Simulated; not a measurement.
## Cd3Ga: a fit and a missing row

Cd3Ga, I4/mmm, a = 4.360 Å, c = 8.811 Å. The structure is a Materials Project entry; whether it is the stable form wasn't checked. The program: r2SCAN, PAW, 500 eV, Γ-centred 14×14×14 mesh on 4 atoms, Gaussian smearing 0.10 eV; no spin polarisation. Shape and atoms are relaxed at each volume; pressure is positive in compression.

```tsv
V (Å³/atom)	P (GPa)
19.681	3.95
20.310	1.77
20.938	-0.01
21.566	-1.49
22.194	?
```

**Question.** Take V0 = 20.938 Å³/atom, count pressures from its P0 = -0.01 GPa, fit the third-order Birch–Murnaghan form to the other rows, and predict the missing pressure.

**Answer.** With the Eulerian strain f = ½[(V0/V)^(2/3) − 1] and y = (P − P0)/[3f(1 + 2f)^(5/2)], the form is the line y = B0 + 1.5 B0 (B0′ − 4) f. Rows (f, y): 0.02107, 56.5; 0.01025, 55.0; -0.00975, 53.2. Means f = 0.007190, y = 54.900; Σ(Δf)² = 0.0004890, ΣΔfΔy = 0.05131; the slope is their ratio. y = 54.15 + 104.9 f GPa, so B0 = 54.1 GPa and B0′ = 4 + 2 × (104.9)/(3 × 54.15) = 5.29. At V = 22.194, f = -0.01905, y = 52.15 and P = -2.71 GPa. The run gave -2.69 GPa, so the fit is 0.02 GPa too low, a small miss on the scale of the series. The form still works here, 33 % of the fitted range beyond its end.

Cost: 5 runs of about 8.9 core-minutes in all, on Intel Xeon 6975P-C (Granite Rapids) (shared hosts).